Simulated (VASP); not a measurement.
# SnS₂: options of its dispersion term

SnS₂, P-3m1 (no. 164), 3 atoms in the cell. PBE with TS with self-consistent screening; PAW potentials Sn_d, S (PBE set). VASP 6.6.1.

Wanted: energy within 2 meV/atom; pressure within 0.1 GPa.

POSCAR:
```
SnS2
1.0
    3.6390000000      0.0000000000      0.0000000000
   -1.8195000000      3.1514664444      0.0000000000
    0.0000000000      0.0000000000      5.8680000000
Sn S
1 2
Direct
    0.0000000000      0.0000000000      0.0000000000
    0.6666666667      0.3333333333      0.7500000000
    0.3333333333      0.6666666667      0.2500000000
```

## Self-consistent screening

| Self-consistent screening | Energy less reference (meV/atom) | Pressure (GPa) | SCF iterations |
|---|---|---|---|
| default | 0.0 | 2.83 | 14 |
| SCSRAD = 30 | -0.3 | 2.82 | 14 |
| SCSRAD = 60 | 0.0 | 2.83 | 14 |
| LSCALER0 = F | 59.5 | 3.86 | 14 |

Chosen: default.

## The input

INCAR:
```
SYSTEM = SnS2
PREC = Accurate
ENCUT = 520
EDIFF = 1E-7
ISMEAR = 0
SIGMA = 0.02
LREAL = .FALSE.
LASPH = .TRUE.
ALGO = Normal
NELM = 100
ISIF = 2
LWAVE = .FALSE.
LCHARG = .FALSE.
IVDW = 2
LVDWSCS = .TRUE.
```

KPOINTS:
```
k-points
0
Gamma
  6 6 4
```

Commands:
```
cat potpaw_PBE.64/Sn_d/POTCAR potpaw_PBE.64/S/POTCAR > POTCAR
mpirun -np 1 vasp_std > vasp.out
```

Limits: the k mesh, the cutoff and the smearing weren't tested, and some of these options change the model, not its accuracy.

The chosen input took VASP 6.6.1 62 s on 1 core (Intel Xeon Platinum 8488C (Sapphire Rapids)), a shared host.
